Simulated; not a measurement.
Stoichiometric slabs of Al (Fm-3m (No. 225)), cut along different planes. They are 9 to 11 Å thick, cut from the relaxed bulk and then relaxed; γ is the mean of both faces, φ the top face's.

```
CELL_PARAMETERS angstrom
0.00000 -2.00778 -2.00778
2.00778 0.00000 -2.00778
2.00778 -2.00778 0.00000
ATOMIC_POSITIONS crystal
Al 0.00000 0.00000 0.00000
```

These are results of an electronic-structure code, DFT PBEsol, scalar-relativistic, plane waves, PAW, not measurements. Cutoff 420 eV, k spacing 0.19 to 0.25 Å⁻¹, dipole correction; spin where the bulk is magnetic.

| slab | cell (Å²) | γ as cut (J/m²) | γ relaxed (J/m²) | φ (eV) |
| --- | --- | --- | --- | --- |
| (100), Al/Al | 8.1 | 1.08 | 1.08 | 4.30 |
| (110), Al/Al | 11.4 | 1.14 | 1.12 | 4.18 |
| (211), Al/Al | 19.7 | 1.13 | 1.12 | 4.22 |
| (210), Al/Al | 18.0 | 1.21 | 1.18 | 4.25 |

Problem. Estimate γ for (111), Al/Al (cell 7.0 Å², bulk gap 0.0 eV).

Solution. 0.98 J/m² as cut and 0.98 J/m² relaxed, the lowest of the 5.

Problem. Which of these faces must appear on a crystal's equilibrium shape?

Solution. By Wulff's rule each face lies at a distance from the centre in proportion to its γ, so the lowest, (111), Al/Al at 0.98 J/m², lies nearest and is sure to appear among those computed; areas also depend on angles and on how many equivalent faces there are.

Reconstructions weren't sought.

Wall-clock times, where recorded: PBEsol cell relaxation, 1.8 s on 4 threads; PBEsol single point (10 runs), 3.1 to 33 s each on one thread; PBEsol relaxation (5 runs, 5 to 14 atoms), 20 s to 2 min each on one thread. They ran on various AMD EPYC, Arm Neoverse and Intel Xeon processors (where recorded). Each time covers all that its run computed. Some hosts were shared, and the program was a development build.
